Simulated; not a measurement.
# TaInS2: what symmetry allows forces and stress to be

```yaml
crystal:
  lattice:
    - [3.24290, 0.00000, 0.00000]
    - [-1.62145, 2.84178, 0.00000]
    - [0.00000, 0.00000, 8.57644]
  atoms:
    - { symbol: Ta, position: [0.97940, 0.95880, 0.50000] }
    - { symbol: In, position: [0.65351, 0.30702, 0.00000] }
    - { symbol: S, position: [0.68355, 0.36709, 0.67899] }
    - { symbol: S, position: [0.68355, 0.36709, 0.32101] }
```

Theory: DFT PBE, scalar-relativistic, plane waves, PAW.

Cutoff 420 eV; k points 15×15×6 on the computed 4-atom cell (Γ-centred); Gaussian smearing, width 0.10 eV; no spin polarisation.

This distorted cell has space group Amm2, with 4 operations.

Problem. Without a calculation: in which directions can each atom feel a force?

Solution. A force must be left unchanged by every operation that keeps its atom in place, so it lies in the space that those operations leave fixed. Atoms that the group maps onto each other feel forces of one size.
| atom | site symmetry | operations at the site | equivalent to atom | allowed force (Cartesian) |
| --- | --- | --- | --- | --- |
| Ta1 | mm2 | 4 | 1 | along (0.00, 1.00, 0.00) |
| In2 | mm2 | 4 | 2 | along (0.00, 1.00, 0.00) |
| S3 | .m. | 2 | 3 | in the plane normal to (1.00, 0.00, 0.00) |
| S4 | .m. | 2 | 3 | in the plane normal to (1.00, 0.00, 0.00) |

That leaves 4 independent force components of 12, tied by 1 condition that the forces sum to zero, so 3 remain. A relaxation in this cell that keeps the symmetry moves the atoms in these directions alone.

Problem. And the stress tensor?

Solution. It must be invariant under the point group, which leaves 3 independent components: yz, xz, xy vanish.

Problem. Do the computed values obey this?

Solution. Yes. Forces (eV/Å):
```
Ta1  0.000  4.309  0.000
In2  0.000  0.009  0.000
S3   0.000 -2.159  1.216
S4   0.000 -2.159 -1.216
```

Stress (GPa, compression positive, xx yy zz yz xz xy): 3.94 11.28 12.71 0.00 0.00 0.00. The program imposes the same operations on density, forces and stress, so this confirms the analysis and is no independent test of the calculation.

Spin–orbit coupling is left out, which can shift energies with elements as heavy as these.

Timing: the PBE single point behind this (4 atoms in its input) took 61 s of wall time on one thread (processor not recorded). The program was a development build.
